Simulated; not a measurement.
# BiPd on a mismatched substrate

Method: DFT PBEsol, scalar-relativistic, plane waves, PAW. (420 eV cutoff, 12×12×10 k-mesh, Gaussian smearing of 0.10 eV, no spin polarisation)

The relaxed crystal:

```
CELL_PARAMETERS angstrom
4.25456 0.00000 0.00000
-2.12728 3.68455 0.00000
0.00000 0.00000 5.64250
ATOMIC_POSITIONS crystal
Bi 0.33333 0.66667 0.25000
Bi 0.66667 0.33333 0.75000
Pd 0.00000 0.00000 0.00000
Pd 0.00000 0.00000 0.50000
```

The a-b plane is strained alike in both directions, as on a substrate, while c and the atoms relax within the symmetry that the strain leaves. Stress is positive in compression; energies are free energies at the smearing used, per atom. In a metal the modulus and the response of c depend on the k mesh and the smearing, and in simple metals such as Al they can be off by tens of per cent.

Spin–orbit coupling is left out, which can shift energies with elements as heavy as these.

```
strain (%) c (Å)  σ in plane (GPa)  ΔE (meV/atom)
      -4.5  6.0008              5.54          34.35
      -3.0  5.8668              3.74          14.80
      -1.5  5.7524              1.73           3.37
      +0.0  5.6425             -0.05           0.00
      +1.5  5.5401             -1.70           3.58
      +3.0  5.4579             -3.57          14.36
      +4.5  5.3923             -5.51          33.12
```

Q: Get the biaxial modulus twice, from the stresses and from the energies of the innermost pair.

A: From stress: M = −Δσ/Δε = (1.73 − (-1.70)) / 0.030 = 114 GPa. Two in-plane directions each store σε/2, so the energy density is Mε²: M = (mean ΔE)/(V ε²) = 3.48 meV / (22.113 Å³ × 0.015²) × 0.16022 GPa Å³/meV = 112 GPa. The two differ by 2 %: energies of a few meV carry noise.

Q: How well does Mε², with M from the stresses, predict the outermost points?

A: 32.0 meV predicted against 34.4 computed at -4.5 %; 32.0 meV predicted against 33.1 computed at +4.5 %. The departures hold terms beyond second order and the noise of the energies.

Q: How does c respond, and up to what thickness can a film with 1 % or 2 % misfit stay coherent on a thick substrate?

A: c answers with ε_c = −1.25 ε. In an isotropic solid that ratio is 2ν/(1 − ν), so ν = r/(2 + r) = 0.39. A film of thickness h stores Mε²h per area, 11.4 mJ/m² per nm at 1 %. The Matthews–Blakeslee balance for pure edge misfit dislocations, h = b/(8πf(1 + ν)) × (ln(h/b) + 1), with b taken as the in-plane vector a = 4.25 Å, solved by iteration, gives 3.9 nm at f = 1 % and 1.3 nm at 2 %. This is an isotropic estimate in which the moduli cancel; the real Burgers vector, glide system, anisotropy and slow kinetics can shift it by a factor of a few, mostly upward.

Wall time of the runs with 4 atoms in the input, where recorded: PBEsol single point, 20 s; PBEsol cell relaxation (6 runs), 1.7 to 2.1 min each. They ran on one thread of Arm Neoverse V1. Launch command: `dft run input.yaml --threads 1 --pin off --max-ram 2560MiB --backend cpu --events-out ev --progress --plain --runs-dir out`. The times give a sense of scale, and aren't a controlled comparison. The hosts were shared, and the program was a development build.
